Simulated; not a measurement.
Take a crystal in which In has been replaced by Ga on all its sites, with the cell rescaled by a rough guess (in some cases also distorted within its space group) and nothing relaxed:

```
CELL_PARAMETERS angstrom
1.67374 0.96634 5.27951
-1.67374 0.96634 5.27951
0.00000 -1.93267 5.27951
ATOMIC_POSITIONS crystal
Na 0.50000 0.50000 0.50000
Ga 0.00000 0.00000 0.00000
O 0.74366 0.74366 0.74366
O 0.25634 0.25634 0.25634
```

Level of theory: DFT PBE, scalar-relativistic, plane waves, PAW.

Plane waves to 420 eV, a k mesh through Γ of 9×9×9 on the computed 4-atom cell and Gaussian smearing (0.02 eV); no spin polarisation.

**Question.** Will this cell want to expand or contract, and how hard?

**Answer.** The pressure is -19.1 GPa (positive in compression), so the cell would contract.

**Question.** Is it a metal on this mesh?

**Answer.** No: the gap is 1.13 eV, the least direct gap 1.13 eV.

**Question.** What is its energy against the elements in their standard states?

**Answer.** -1.473 eV/atom at this unrelaxed geometry, with the elements in the same functional.

An odd mesh misses points on the zone edge, so a gap read on it can be too wide.

Run times: 4 timed runs behind this needed 2.1 to 39 s of wall time each, on one thread (processor not recorded). For example: PBE single point, 2.1 s. The program was a development build.
